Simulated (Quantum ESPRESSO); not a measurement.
A run of Quantum ESPRESSO 7.5:

pw.in

```
&CONTROL
  calculation = 'vc-relax'
  prefix = 'pwscf'
  outdir = './tmp'
  pseudo_dir = './pseudo'
  tprnfor = .true.
  tstress = .true.
  disk_io = 'low'
  nstep = 40
  forc_conv_thr = 0.0004
  etot_conv_thr = 1d-05
/
&SYSTEM
  ibrav = 0
  nat = 2
  ntyp = 2
  ecutwfc = 45
  ecutrho = 360
  nbnd = 17
  occupations = 'smearing'
  smearing = 'fd'
  degauss = 0.00367493
/
&ELECTRONS
  conv_thr = 4d-10
  electron_maxstep = 120
  mixing_beta = 0.3
/
&IONS
  ion_dynamics = 'bfgs'
/
&CELL
  cell_dynamics = 'bfgs'
  press = 0
  press_conv_thr = 0.3
/
ATOMIC_SPECIES
Ti    47.8670 ti_pbesol_v1.4.uspp.F.UPF
Si    28.0850 si_pbesol_v1.uspp.F.UPF
CELL_PARAMETERS angstrom
   3.7989490000    0.0000000000    0.0000000000
   0.0000000000    1.8066970000    2.1394810000
   0.0000000000   -1.8066970000    2.1394810000
ATOMIC_POSITIONS crystal
Ti     0.0000000000    0.0448360000    0.0448360000
Si     0.5000000000    0.5566640000    0.5566640000
K_POINTS automatic
7 10 10 0 0 0
HUBBARD {ortho-atomic}
U Ti-3d 1.0
```

Potentials or basis: GBRV 1.5 PBEsol.

Launch:

```bash
$ OMP_NUM_THREADS=1 mpirun -n 2 pw.x -nk 2 -in pw.in > pw.out
```

Hardware: 2 MPI ranks on Intel(R) Xeon(R) Processor @ 2.50GHz (Skylake/Cascade Lake), with other jobs on the host.

Q: How long does it take, and how much memory?

A: Run time: 7.8 min on 2 MPI ranks on Intel(R) Xeon(R) Processor @ 2.50GHz (Skylake/Cascade Lake), with other jobs on the host, peak memory 0.24 GiB a rank. Counts: scf iterations 119, k pools 2, bands 17, ion steps 14, k points 124, g dense 22795.
